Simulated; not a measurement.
# TiSe2 under changes of volume

One of the cells (21.671 Å³/atom); the others are scaled copies at fixed shape and fractional positions:

```xyz
3
Lattice="3.5360 0.0000 0.0000 -1.7680 3.0623 0.0000 0.0000 0.0000 6.0040" Properties=species:S:1:pos:R:3 pbc="T T T"
Se    1.7680    1.0208    4.4718
Se    0.0000    2.0415    1.5322
Ti    0.0000    0.0000    0.0000
```

- Program: an electronic-structure code
- Functional: BLYP
- Dispersion: D3(BJ)+ATM
- Potentials or basis: all-electron LAPW, scalar-relativistic
- Cutoff: 291 eV (chosen from the basis error)
- Basis error allowed: 0.0005 eV/atom
- k mesh: 9 × 9 × 5
- Occupations: fermi-dirac, width 0.1 eV
- Spin: no spin polarisation

```tsv
volume (Å³/atom)	energy over the lowest point (meV/atom)	pressure (GPa)	largest force (eV/Å)
20.371	14.55	4.8	0.893
20.804	4.56	2.7	0.649
21.237	0.00	0.8	0.423
21.671	0.34	-0.9	0.212
22.104	5.08	-2.5	0.015
22.538	?	?	?
22.971	26.13	-5.1	0.338
```

Problem. What does the run at 22.538 Å³/atom give?

Solution. Energy over the lowest point 13.81 meV/atom; pressure -3.9 GPa; largest force 0.167 eV/Å.

Worked out: A Birch-Murnaghan fit of order 3 (a polynomial in V^(-2/3)) to the other rows has its minimum at 21.42 Å³/atom with B0 = V·E''(V) = 86 GPa and B' = 4.1 at fixed shape and positions, which overstates the stiffness. It gives 13.82 meV/atom at 22.538 Å³/atom, against the run's 13.81, and -dE/dV = -3.9 GPa, against -3.9.

Energies are extrapolated to zero smearing.

The runs don't all hold the same shells in valence.

Run times: 7 timed runs behind this (inputs of 3 atoms) took 14 to 16 s of wall time each (median 15 s), on 2 threads of Arm Neoverse V2. Launch command: `dft run input.yaml --threads 2 --pin off --max-ram 6144MiB --backend cpu --events-out ev --progress --plain --runs-dir out`. The hosts were shared with other jobs. The program was a development build.
